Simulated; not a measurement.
Input file:

```yaml
crystal:
  lattice:
    - [4.025, 0.0, 0.0]
    - [0.0, 4.025, 0.0]
    - [0.0, 0.0, 4.025]
  atoms:
    - { symbol: K, position: [0.0, 0.0, 0.0] }
    - { symbol: Mg, position: [0.5, 0.5, 0.5] }
    - { symbol: H, position: [0.0, 0.5, 0.5] }
    - { symbol: H, position: [0.5, 0.0, 0.5] }
    - { symbol: H, position: [0.5, 0.5, 0.0] }
basis:
  ecutwfc: 420
kpoints:
  mp_grid: { grid: [8, 8, 8] }
hamiltonian:
  xc: pbe
scf:
  occupations: { method: gaussian, width: 0.02 }
  n_extra_bands: 20
output:
  forces: false
  stress: false
  eigenvalues: true
  optics: { e_range: [0, 14], sigma: 0.1, nscf_kmesh: { grid: [12, 12, 12] } }
checkpoint:
  read: start.run
  write: ck
  compress: false
  write_wavefunctions: false
  write_every: 100000
```

Command:
```bash
dft run input.yaml --threads 1 --pin off --max-ram 2560MiB --backend cpu --events-out ev --progress --plain --runs-dir out
```

Method: DFT PBE, scalar-relativistic, plane waves, PAW.

Abridged output:

```
Warning: checkpoint.read: basis.xc_grid differs: saved 2, current 1 (points along each axis for each point of the dense box; ...
scf.n_extra_bands = 20 over 11 filled bands (N_el = 22.0): the run solves 31 bands
Pseudopotentials: kind: paw
Pseudopotential: K, paw, valence charge 9, recommended cutoff 420 eV (normal)
Pseudopotential: Mg, paw, valence charge 10, recommended cutoff 420 eV (normal)
Pseudopotential: H, paw, valence charge 1, recommended cutoff 420 eV (normal)
Functional definition: PBE
Crystal: 5 atoms, lattice volume = 65.208 Å³
Basis set: ecut = 420 eV, 1309 PW (Γ)
Bands: 31, of which v1, the nominal top of the filled ones, is band 11 counted from 1 (10 counted from 0)
Symmetry: 48 space group operations
Space group: Pm-3m (ITA 221), of the structure as read, at distance tolerance 4.0e-5 Å
k-points: 35 of 512
Initial density: read from a saved state, or passed on in memory by an earlier SCF of this step, an earlier step, the calling program or the single point that the run made first
Initial wavefunctions: pseudopotential atomic-orbital guess
Functional: x = pbe(κ = 0.804, μ = 0.21951497), c = pbe(β = 0.06672455)
SCF iter   1: F=—  HF=-3510.503646 eV  |F-HF|=—  |Δ(HF+E_count)|=         —  Δρ=9.51e-6  dr2=2.89e-8  ethr=6.64e-7  ⟨swp⟩=4.5  Hψ=8665  notcnv=0
SCF iter   2: F=—  HF=-3510.503646 eV  |F-HF|=—  |Δ(HF+E_count)|=   9.42e-7  Δρ=4.22e-6  dr2=5.05e-9  ethr=1.31e-10  ⟨swp⟩=2.8  Hψ=1556  notcnv=0
SCF iter   3: F=—  HF=-3510.503646 eV  |F-HF|=—  |Δ(HF+E_count)|=   1.01e-8  Δρ=1.04e-6  dr2=3.34e-10  ethr=2.29e-11  ⟨swp⟩=2.1  Hψ=1188  notcnv=0
SCF iter   4: F=-3510.503646 eV  HF=-3510.503646 eV  |F-HF|=0.00e0  |Δ(HF+E_count)|=  7.65e-10  Δρ=7.72e-8  dr2=3.69e-12  ethr=1.00e-12  ⟨swp⟩=2.8  Hψ=3080  notcnv=0
SCF 1 converged in 4 iterations: F = -3510.503646 eV  dr2 = 3.69e-12
SCF converged after 4 iterations
Free energy (F): -3510.503646 eV
Harris-Foulkes:  -3510.503646 eV  (|F-HF|=0.00e0)
Internal energy: -3510.503646 eV  (E = F + TS)
E sigma→0 (E₀):  -3510.503646 eV
Fermi energy:    4.264018 eV
--- Per-component energies (eV) ---
  E_band       = -473.159356
  E_kinetic    = 371.495110
  E_local      = -2263.130663  (includes V_loc(G=0)·N_el)
  E_nonlocal   = 111.941381
  E_hartree    = 801.755452
  E_xc         = -192.022719
  E_vxc        = -238.310266  (∫ρ·V_xc dr)
  E_paw        = -1075.662462  (= ΣΔE_a)
  E_vpaw       = -58.662486  (= ΣTr[D̂ρ^β])
  E_aug_tail   = -0.003364  (compensation charges beyond the density's cutoff)
  E_ewald      = -1264.876380
  E_smearing   =  0.000000  (= −TS)
--- Band table (eV; the first three rows and the last of 35) ---
  k-point 0: bands = ["-71.1909", "-37.9435", "-37.9435", "-37.9435", "-25.8835", "-9.3417", "-9.3417", "-9.3417", "-2.3817", "2.5983", "2.5983", "8.9035", "8.9035", "8.9035", "11.2060", "11.2060", "12.1066", "12.1066", "12.1066", "12.9834", "17.0239", "17.0239", "17.0239", "17.2869", "19.5131", "19.5131", "19.5131", "19.7029", "19.7029", "19.7029", "22.2440"]
  k-point 1: bands = ["-71.1909", "-37.9437", "-37.9435", "-37.9435", "-25.8818", "-9.3787", "-9.3388", "-9.3388", "-2.2335", "2.3560", "2.6555", "8.8450", "8.8450", "8.9747", "10.7892", "11.3615", "12.1013", "12.1013", "12.1669", "13.4131", "16.5845", "17.0498", "17.0498", "17.6024", "18.3645", "18.3645", "19.2027", "19.8343", "21.4901", "21.4901", "22.3975"]
  k-point 2: bands = ["-71.1909", "-37.9443", "-37.9435", "-37.9435", "-25.8775", "-9.4658", "-9.3316", "-9.3316", "-1.8140", "1.7100", "2.8022", "8.6969", "8.6969", "9.3391", "9.9631", "11.7419", "12.1783", "12.1783", "12.3236", "14.0085", "15.7563", "16.1308", "16.1308", "18.5345", "18.7730", "18.9812", "18.9812", "19.4655", "22.9864", "23.6273", "23.6273"]
  k-point 34: bands = ["-71.1908", "-37.9449", "-37.9449", "-37.9449", "-25.8496", "-9.4759", "-9.4759", "-9.4759", "0.9875", "0.9875", "0.9875", "5.4893", "8.7927", "8.7927", "8.7927", "13.2323", "13.2323", "13.2323", "13.6601", "13.6601", "13.8922", "19.3488", "19.3488", "19.3488", "19.4445", "19.4445", "23.0762", "23.0762", "23.0762", "23.2895", "23.2895"]
```

The run converged.

The run starts from the saved density of an earlier one, so iterations and time are fewer than from atoms.

The run behind this (5 atoms in its input) needed 57 s of wall time on one thread (processor not recorded). The program was a development build.
